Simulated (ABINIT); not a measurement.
# Li2S (Fm-3m) in ABINIT: notebook

One crystal, Li2S, is run at these levels: WC, HCTH407; tasks: equation of state.

Everything below comes from runs of ABINIT 10.8.3 (patched build). Logs are shortened: lines on timing, memory, paths and dates and some standing lists are left out, and cuts for length are marked. The log counts tension as positive stress, the text compression.

### 1 The structure

It takes space group Fm-3m (No. 225, cubic). Conventional cell: a = 5.689 Å, b = 5.689 Å, c = 5.689 Å, α = 90.00°, β = 90.00°, γ = 90.00°. S (site symmetry m-3m) is surrounded by 8 Li at 2.46 Å. Li (site symmetry -43m) is surrounded by 4 S at 2.46 Å.

### 2 Equation of state, WC

Input file run.abi:

```
ndtset 7
getwfk -1
scalecart1 3*0.9795861087
scalecart2 3*0.9864848297
scalecart3 3*0.9932883884
scalecart4 3*1.0000000000
scalecart5 3*1.0066227096
scalecart6 3*1.0131594038
scalecart7 3*1.0196128224

pp_dirpath "./"
pseudos "S.GGA_PBE-JTH.xml, Li.GGA_PBE-JTH.xml"

acell 7.6018588769 7.6018588769 7.6018588769
rprim
     0.0000000000     0.7071067812     0.7071067812
     0.7071067812     0.0000000000     0.7071067812
     0.7071067812     0.7071067812     0.0000000000
ntypat 2
znucl 16 3
natom 3
typat 1 2 2
xred
     0.0000000000     0.0000000000     0.0000000000
     0.7500000000     0.7500000000     0.7500000000
     0.2500000000     0.2500000000     0.2500000000

ecut 20.0
pawecutdg 40.0

kptopt 1
ngkpt 8 8 8
nshiftk 1
shiftk 0.0 0.0 0.0

ixc 23

nband 10
occopt 3
tsmear 0.05 eV

nstep 100
tolvrs 1.0e-9

iomode 3
prtwf 1
prtden 0
prteig 0
prtebands 0
enunit 1
```

Potentials or basis: JTH PAW PBE v2.0.

Launch:

```console
> abinit run.abi > log 2>&1
```

run.abo:

```text
.Version 10.8.3 of ABINIT
 DATASET    1 : space group Fm -3 m (#225); Bravais cF (face-center cubic)
================================================================================
 Values of the parameters that define the memory need for DATASET  1.
     intxc =       0    ionmov =       0      iscf =      17    lmnmax =       9
     lnmax =       5     mgfft =      30  mpssoang =       2    mqgrid =    3001
     natom =       3  nloc_mem =       2    nspden =       1   nspinor =       1
    nsppol =       1      nsym =      48    n1xccc =       1    ntypat =       2
    occopt =       3   xclevel =       2
       mpw =        1283          nfft =       27000          nkpt =          29
 PAW method is used; the additional fine FFT grid is defined by:
   mgfftf=        45    nfftf =     91125
================================================================================
================================================================================
[... 71 lines left out ...]
 DATASET    7 : space group Fm -3 m (#225); Bravais cF (face-center cubic)
================================================================================
 Values of the parameters that define the memory need for DATASET  7.
     intxc =       0    ionmov =       0      iscf =      17    lmnmax =       9
     lnmax =       5     mgfft =      32  mpssoang =       2    mqgrid =    3001
     natom =       3  nloc_mem =       2    nspden =       1   nspinor =       1
    nsppol =       1      nsym =      48    n1xccc =       1    ntypat =       2
    occopt =       3   xclevel =       2
       mpw =        1424          nfft =       32768          nkpt =          29
 PAW method is used; the additional fine FFT grid is defined by:
   mgfftf=        48    nfftf =    110592
================================================================================
================================================================================

--------------------------------------------------------------------------------
------------- Echo of variables that govern the present computation ------------
--------------------------------------------------------------------------------
 -outvars: echo values of preprocessed input variables --------
            acell      7.6018588769E+00  7.6018588769E+00  7.6018588769E+00 Bohr
              amu      3.20660000E+01  6.94100000E+00
             ecut      2.00000000E+01 Hartree
           enunit           1
           getwfk          -1
              ixc          23
           jdtset        1    2    3    4    5    6    7
         kptrlatt        8    0    0      0    8    0      0    0    8
          kptrlen1     5.95734029E+01
          kptrlen2     5.99929477E+01
          kptrlen3     6.04067052E+01
          kptrlen4     6.08148710E+01
          kptrlen5     6.12176302E+01
          kptrlen6     6.16151585E+01
          kptrlen7     6.20076223E+01
            natom           3
            nband          10
           ndtset           7
            ngfft1         30      30      30
            ngfft2         32      32      32
            ngfft3         32      32      32
            ngfft4         32      32      32
            ngfft5         32      32      32
            ngfft6         32      32      32
            ngfft7         32      32      32
          ngfftdg1         45      45      45
          ngfftdg2         45      45      45
          ngfftdg3         45      45      45
          ngfftdg4         45      45      45
          ngfftdg5         45      45      45
          ngfftdg6         45      45      45
          ngfftdg7         48      48      48
             nkpt          29
            nstep         100
             nsym          48
           ntypat           2
           occopt           3
        pawecutdg      4.00000000E+01 Hartree
         pawxcdev           0
           prtden           0
        prtebands           0
           prteig           0
            rprim1     0.0000000000E+00  6.9267198023E-01  6.9267198023E-01
                       6.9267198023E-01  0.0000000000E+00  6.9267198023E-01
                       6.9267198023E-01  6.9267198023E-01  0.0000000000E+00
            rprim2     0.0000000000E+00  6.9755011263E-01  6.9755011263E-01
                       6.9755011263E-01  0.0000000000E+00  6.9755011263E-01
                       6.9755011263E-01  6.9755011263E-01  0.0000000000E+00
            rprim3     0.0000000000E+00  7.0236095512E-01  7.0236095512E-01
                       7.0236095512E-01  0.0000000000E+00  7.0236095512E-01
                       7.0236095512E-01  7.0236095512E-01  0.0000000000E+00
            rprim4     0.0000000000E+00  7.0710678120E-01  7.0710678120E-01
                       7.0710678120E-01  0.0000000000E+00  7.0710678120E-01
                       7.0710678120E-01  7.0710678120E-01  0.0000000000E+00
            rprim5     0.0000000000E+00  7.1178974407E-01  7.1178974407E-01
                       7.1178974407E-01  0.0000000000E+00  7.1178974407E-01
                       7.1178974407E-01  7.1178974407E-01  0.0000000000E+00
            rprim6     0.0000000000E+00  7.1641188486E-01  7.1641188486E-01
                       7.1641188486E-01  0.0000000000E+00  7.1641188486E-01
                       7.1641188486E-01  7.1641188486E-01  0.0000000000E+00
            rprim7     0.0000000000E+00  7.2097514092E-01  7.2097514092E-01
                       7.2097514092E-01  0.0000000000E+00  7.2097514092E-01
                       7.2097514092E-01  7.2097514092E-01  0.0000000000E+00
          spgroup         225
           tolvrs      1.00000000E-09
           tsmear      1.83746611E-03 Hartree
            typat      1  2  2
           useylm           1
           xangst1     0.0000000000E+00  0.0000000000E+00  0.0000000000E+00
                       4.1796490265E+00  4.1796490265E+00  4.1796490265E+00
                       1.3932163422E+00  1.3932163422E+00  1.3932163422E+00
           xangst2     0.0000000000E+00  0.0000000000E+00  0.0000000000E+00
                       4.2090841443E+00  4.2090841443E+00  4.2090841443E+00
                       1.4030280481E+00  1.4030280481E+00  1.4030280481E+00
           xangst3     0.0000000000E+00  0.0000000000E+00  0.0000000000E+00
                       4.2381132284E+00  4.2381132284E+00  4.2381132284E+00
                       1.4127044095E+00  1.4127044095E+00  1.4127044095E+00
           xangst4     0.0000000000E+00  0.0000000000E+00  0.0000000000E+00
                       4.2667499972E+00  4.2667499972E+00  4.2667499972E+00
                       1.4222499991E+00  1.4222499991E+00  1.4222499991E+00
           xangst5     0.0000000000E+00  0.0000000000E+00  0.0000000000E+00
                       4.2950074433E+00  4.2950074433E+00  4.2950074433E+00
                       1.4316691478E+00  1.4316691478E+00  1.4316691478E+00
           xangst6     0.0000000000E+00  0.0000000000E+00  0.0000000000E+00
                       4.3228978833E+00  4.3228978833E+00  4.3228978833E+00
[... 10 lines left out ...]
            xcart3     0.0000000000E+00  0.0000000000E+00  0.0000000000E+00
                       8.0088732923E+00  8.0088732923E+00  8.0088732923E+00
                       2.6696244308E+00  2.6696244308E+00  2.6696244308E+00
            xcart4     0.0000000000E+00  0.0000000000E+00  0.0000000000E+00
                       8.0629889424E+00  8.0629889424E+00  8.0629889424E+00
                       2.6876629808E+00  2.6876629808E+00  2.6876629808E+00
            xcart5     0.0000000000E+00  0.0000000000E+00  0.0000000000E+00
                       8.1163877766E+00  8.1163877766E+00  8.1163877766E+00
                       2.7054625922E+00  2.7054625922E+00  2.7054625922E+00
            xcart6     0.0000000000E+00  0.0000000000E+00  0.0000000000E+00
                       8.1690930697E+00  8.1690930697E+00  8.1690930697E+00
                       2.7230310232E+00  2.7230310232E+00  2.7230310232E+00
            xcart7     0.0000000000E+00  0.0000000000E+00  0.0000000000E+00
                       8.2211269125E+00  8.2211269125E+00  8.2211269125E+00
                       2.7403756375E+00  2.7403756375E+00  2.7403756375E+00
             xred      0.0000000000E+00  0.0000000000E+00  0.0000000000E+00
                       7.5000000000E-01  7.5000000000E-01  7.5000000000E-01
                       2.5000000000E-01  2.5000000000E-01  2.5000000000E-01
            znucl       16.00000    3.00000

================================================================================

 chkinp: Checking input parameters for consistency, jdtset=   1.

 chkinp: Checking input parameters for consistency, jdtset=   2.
[... 40 lines left out ...]
 getcut: wavevector=  0.0000  0.0000  0.0000  ngfft=  45  45  45
         ecut(hartree)=     40.000   => boxcut(ratio)=   2.07537

--- Pseudopotential description ------------------------------------------------
- pspini: atom type   1  psp file is ./S.GGA_PBE-JTH.xml
 Pseudopotential format is: paw10
 basis_size (lnmax)=  4 (lmn_size=  8), orbitals=   0   0   1   1
 Spheres core radius: rc_sph= 1.90380259
 Shapefunction is SIN type: shapef(r)=[sin(pi*r/rshp)/(pi*r/rshp)]**2
 Radius for shape functions =  1.40128485
 Compensation charge density is not taken into account in XC energy/potential

- pspini: atom type   2  psp file is ./Li.GGA_PBE-JTH.xml
 Pseudopotential format is: paw10
 basis_size (lnmax)=  5 (lmn_size=  9), orbitals=   0   0   0   1   1
 Spheres core radius: rc_sph= 1.60264751
 Shapefunction is BESSEL type: shapef(r,l)=aa(1,l)*jl(q(1,l)*r)+aa(2,l)*jl(q(2,l)*r)
 Radius for shape functions =  1.30023672
 Compensation charge density is not taken into account in XC energy/potential

   1.76172867E+02                                ecore*ucvol(ha*bohr**3)
--------------------------------------------------------------------------------

[... 1265 lines left out ...]
-Cartesian components of stress tensor (GPa)         [Pressure= -2.9467E+00 GPa]
- sigma(1 1)=  2.94671072E+00  sigma(3 2)=  0.00000000E+00
- sigma(2 2)=  2.94671072E+00  sigma(3 1)=  0.00000000E+00
- sigma(3 3)=  2.94671072E+00  sigma(2 1)=  0.00000000E+00

== END DATASET(S) ==============================================================
================================================================================

 -outvars: echo values of variables after computation  --------
            acell      7.6018588769E+00  7.6018588769E+00  7.6018588769E+00 Bohr
           etotal1    -2.5435001153E+01
           etotal2    -2.5435404976E+01
           etotal3    -2.5435599010E+01
           etotal4    -2.5435606657E+01
           etotal5    -2.5435447018E+01
           etotal6    -2.5435132872E+01
           etotal7    -2.5434691132E+01
            fcart1    -6.3920729907E-29  3.8352437944E-29 -2.1306909969E-29
                       2.5568291963E-29 -7.6704875889E-29  1.4488698779E-28
                       3.8352437944E-29  3.8352437944E-29 -1.2358007782E-28
            fcart2    -2.6447382155E-30 -5.2894764310E-31  8.9921099328E-30
                       6.8763193604E-30 -3.7026335017E-30 -1.6397376936E-29
                      -4.2315811448E-30  4.2315811448E-30  7.4052670035E-30
            fcart3     3.1519476019E-30 -5.2532460031E-30  9.4558428056E-30
                      -1.0509738482E-45  4.2025968025E-30 -1.8911685611E-29
                      -3.1519476019E-30  1.0506492006E-30  9.4558428056E-30
            fcart4     1.0435976513E-30 -0.0000000000E+00 -2.0871953025E-30
[... 52 lines left out ...]
           xangst3     0.0000000000E+00  0.0000000000E+00  0.0000000000E+00
                       4.2381132284E+00  4.2381132284E+00  4.2381132284E+00
                       1.4127044095E+00  1.4127044095E+00  1.4127044095E+00
           xangst4     0.0000000000E+00  0.0000000000E+00  0.0000000000E+00
                       4.2667499972E+00  4.2667499972E+00  4.2667499972E+00
                       1.4222499991E+00  1.4222499991E+00  1.4222499991E+00
           xangst5     0.0000000000E+00  0.0000000000E+00  0.0000000000E+00
                       4.2950074433E+00  4.2950074433E+00  4.2950074433E+00
                       1.4316691478E+00  1.4316691478E+00  1.4316691478E+00
           xangst6     0.0000000000E+00  0.0000000000E+00  0.0000000000E+00
                       4.3228978833E+00  4.3228978833E+00  4.3228978833E+00
                       1.4409659611E+00  1.4409659611E+00  1.4409659611E+00
           xangst7     0.0000000000E+00  0.0000000000E+00  0.0000000000E+00
                       4.3504330071E+00  4.3504330071E+00  4.3504330071E+00
                       1.4501443357E+00  1.4501443357E+00  1.4501443357E+00
             xred      0.0000000000E+00  0.0000000000E+00  0.0000000000E+00
                       7.5000000000E-01  7.5000000000E-01  7.5000000000E-01
                       2.5000000000E-01  2.5000000000E-01  2.5000000000E-01
 Calculation completed.
```

Wall time 72 s (1 thread of Arm Neoverse V1, shared host); peak memory 0.14 GiB.

What came out:

- Equilibrium volume: 15.20 Å³/atom
- Bulk modulus: 41 GPa
- Pressure derivative of the bulk modulus: 4.6 (rough: it moves with the points fitted)

Energy against volume, from the lowest point:
```csv
volume (Å³/atom),energy (meV/atom)
14.423,5.49
14.730,1.83
15.037,0.07
15.344,0.00
15.650,1.45
15.957,4.30
16.264,8.30
```

Caveat: pressures at fixed basis lie under the slope of the energies; the PAW data sets were made with another functional, which shifts forces and pressure a little.

### 3 Equation of state, HCTH407

Edit run.abi of step 2 so:

```diff
@@ -1 +1,2 @@
+# Datasets: one volume each
 ndtset 7
@@ -10,2 +11,3 @@
 
+# Pseudopotentials
 pp_dirpath "./"
@@ -13,2 +15,3 @@
 
+# Structure
 acell 7.6018588769 7.6018588769 7.6018588769
@@ -27,2 +30,3 @@
 
+# Plane-wave basis
 ecut 20.0
@@ -30,2 +34,3 @@
 
+# k points
 kptopt 1
@@ -35,4 +40,6 @@
 
-ixc 23
+# Exchange and correlation
+ixc 27
 
+# Bands and occupations
 nband 10
@@ -41,2 +48,3 @@
 
+# SCF cycle
 nstep 100
@@ -44,2 +52,3 @@
 
+# Output
 iomode 3
```

Potentials or basis: JTH PAW PBE v2.0.

Launch:

```console
> abinit run.abi > log 2>&1
```

It took 1.9 min on 1 thread of Arm Neoverse V1, shared host; peak memory 0.14 GiB.

The run converged. Its results:

```
Equilibrium volume : 16.41 Å³/atom (rough: see the caveat)
Bulk modulus       : 35 GPa (rough)
```

Energy against volume, from the lowest point:
```csv
volume (Å³/atom),energy (meV/atom)
14.423,33.19
14.730,22.81
15.037,14.62
15.344,8.45
15.650,4.06
15.957,1.31
16.264,0.00
```

Caveat: pressures at fixed basis lie under the slope of the energies; the minimum lies near or beyond the end of the volumes run; the PAW data sets were made with another functional, which shifts forces and pressure a little.
